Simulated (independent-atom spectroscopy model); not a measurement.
k-ratios are calculated against notional pure-element standards by Monte Carlo with 8000 tracks; absorption is included, secondary fluorescence is not, and H to Be give no line.

**Question.** At 10 keV and take-off angle 40° a compound of density 6.742 g/cm³ gives the k-ratios Ba Lα 0.293, P Kα 0.162, Rh Lα 0.482. It holds only these elements. What is its simplest formula?

**Answer.** The composition follows by iterating the matrix correction: BaP₂Rh₂, with mass fractions Ba 33.9 %, P 15.3 %, Rh 50.8 %. The matrix corrections, mass fraction over k-ratio, are Ba 1.16, P 0.94, Rh 1.05; the escaping fractions of the generated X-rays are Ba 0.94, P 0.83, Rh 0.90.

Run: 0.50 s of CPU time on 1 thread of Intel(R) Xeon(R) Processor @ 2.60GHz (shared host), peak memory 0.87 GiB. The time includes the standards where they had not yet been cached.
